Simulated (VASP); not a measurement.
The system is Be3N2.

```
CELL_PARAMETERS angstrom
2.83895 0.00000 0.00000
-1.41947 2.45860 0.00000
0.00000 0.00000 9.71705
ATOMIC_POSITIONS crystal
Be 0.33333 0.66667 0.07824
Be 0.66667 0.33333 0.57824
Be 0.66667 0.33333 0.92176
Be 0.33333 0.66667 0.42176
Be 0.00000 0.00000 0.25000
Be 0.00000 0.00000 0.75000
N 0.00000 0.00000 0.00000
N 0.00000 0.00000 0.50000
N 0.33333 0.66667 0.25000
N 0.66667 0.33333 0.75000
```

The cell comes from a database or a generator and needn't be the stable form of this composition.

Program: VASP 6.6.1. Alike in all runs: task single point; potentials or basis VASP PAW PBE potentials, release 64 (Be, N); no spin polarisation; cell as given; cutoff (eV) 520. Hardware: 1 thread of AMD EPYC 9R45 96-Core Processor (Zen 5) (shared host).

Problem. Order these runs on this cell by their wall time, lowest first.
A. level PBEsol; k mesh 12 × 12 × 4; smearing gaussian 0.02 eV; further INCAR settings ALGO = Fast; EDIFF = 1e-07
B. level PBEsol; k mesh 9 × 9 × 2; smearing gaussian 0.5 eV; further INCAR settings ALGO = Fast; EDIFF = 1e-07
C. level r2SCAN; k mesh 9 × 9 × 2; smearing gaussian 0.02 eV; further INCAR settings ALGO = Normal; EDIFF = 1e-07

Solution. B (51 s), A (130 s), C (340 s).
